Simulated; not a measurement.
A plane-wave DFT run (scalar-relativistic PAW potentials unless the input names others): input and command.

```yaml
crystal:
  lattice:
    - [0.0, 3.7333709928, 3.7333709928]
    - [3.7333709928, 0.0, 3.7333709928]
    - [3.7333709928, 3.7333709928, 0.0]
  atoms:
    - { symbol: Na, position: [0.0, 0.0, 0.0] }
    - { symbol: Na, position: [0.25, 0.25, 0.25] }
    - { symbol: In, position: [0.5, 0.5, 0.5] }
    - { symbol: In, position: [0.75, 0.75, 0.75] }
basis:
  ecutwfc: 500
kpoints:
  mp_grid: { grid: [15, 15, 15] }
hamiltonian:
  xc: r2scan
scf:
  occupations: { method: gaussian, width: 0.1 }
  mixing: { preconditioner: local_kerker }
output:
  forces: true
  eigenvalues: true
  stress: true
```

```bash
dft run input.yaml --threads 1 --pin off --max-ram 2560MiB --backend cpu --events-out ev --progress --plain --runs-dir out
```

Abridged log:
```
Basis set: ecut = 500 eV, 2685 PW (Γ), exchange–correlation on 160×160×160 points (64 copies of the dense FFT grid, shifted against one another)
Bands: 27, of which v1, the nominal top of the filled ones, is band 22 counted from 1 (21 counted from 0)
Symmetry: 48 space group operations
k-points: 120 of 3375
SCF iter   1: F=—  HF=-14201.842240 eV  |F-HF|=—  |Δ(HF+E_count)|=         —  Δρ=7.77e-3  dr2=4.02e-2  dr2_τ=6.43e-3  ethr=1.77e-3  ⟨swp⟩=6.0  Hψ=13456  notcnv=0
SCF iter   2: F=—  HF=-14201.853344 eV  |F-HF|=—  |Δ(HF+E_count)|=   1.11e-2  Δρ=3.13e-3  dr2=1.01e-2  dr2_τ=6.46e-4  ethr=9.14e-5  ⟨swp⟩=2.0  Hψ=7125  notcnv=0  defer=75
SCF iter   3: F=—  HF=-14201.853200 eV  |F-HF|=—  |Δ(HF+E_count)|=   1.43e-4  Δρ=6.36e-4  dr2=8.10e-4  dr2_τ=3.10e-5  ethr=2.29e-5  ⟨swp⟩=2.7  Hψ=5510  notcnv=0  defer=75
SCF iter   4: F=—  HF=-14201.853236 eV  |F-HF|=—  |Δ(HF+E_count)|=   3.53e-5  Δρ=8.56e-5  dr2=2.29e-5  dr2_τ=5.93e-7  ethr=1.84e-6  ⟨swp⟩=2.0  Hψ=3647  notcnv=0  defer=75
SCF iter   5: F=—  HF=-14201.853233 eV  |F-HF|=—  |Δ(HF+E_count)|=   3.11e-6  Δρ=3.77e-5  dr2=2.00e-6  dr2_τ=2.06e-8  ethr=5.20e-8  ⟨swp⟩=2.6  Hψ=5313  notcnv=0  defer=75
SCF iter   6: F=—  HF=-14201.853232 eV  |F-HF|=—  |Δ(HF+E_count)|=   3.38e-7  Δρ=9.97e-6  dr2=1.36e-7  dr2_τ=2.29e-9  ethr=4.53e-9  ⟨swp⟩=2.0  Hψ=5490  notcnv=0  defer=75
SCF iter   7: F=-14201.853232 eV  HF=-14201.853232 eV  |F-HF|=3.98e-10  |Δ(HF+E_count)|=   3.05e-8  Δρ=2.22e-6  dr2=3.03e-9  dr2_τ=1.98e-10  ethr=2.27e-10  ⟨swp⟩=7.9  Hψ=13240  notcnv=0
SCF 1 converged in 7 iterations: F = -14201.853232 eV  dr2 = 3.03e-9
SCF converged after 7 iterations
Free energy (F): -14201.853232 eV
Harris-Foulkes:  -14201.853232 eV  (|F-HF|=3.98e-10)
Internal energy: -14201.850281 eV  (E = F + TS)
E sigma→0 (E₀):  -14201.851757 eV
Entropy (-TS):   -0.002951 eV (-0.738 meV/atom)
Fermi energy:    7.005152 eV
--- Forces (eV/Å), atoms counted from 1 ---
  atom   1  Na     0.00000000     0.00000000     0.00000000
  atom   2  Na     0.00000000     0.00000000     0.00000000
  atom   3  In     0.00000000     0.00000000     0.00000000
  atom   4  In     0.00000000     0.00000000     0.00000000
--- Stress (GPa, compression-positive) ---
       -1.459627       0.000000       0.000000
        0.000000      -1.459627       0.000000
        0.000000       0.000000      -1.459627
  P = ⅓ Tr σ = -1.4596 GPa (-14.596 kbar)
```

Apart from outputs and empty bands, the input differs from a reference run on usual settings in scf.mixing.preconditioner: not typed → "local_kerker"; kpoints.mp_grid.grid: [10, 10, 10] → [15, 15, 15]. The reference, at the same geometry (not necessarily relaxed), gave pressure -1.44 GPa, largest force 0.000 eV/Å, no gap on the mesh. This run converged in 7 SCF iterations (reference: 8) with an energy at zero smearing 0.39 meV/atom above the reference's, pressure -1.46 GPa, largest force 0.000 eV/Å, no gap on the mesh.

It took 24 s on 1 thread of Intel(R) Xeon(R) Platinum 8488C (Sapphire Rapids), on a shared host, peak memory 0.91 GiB.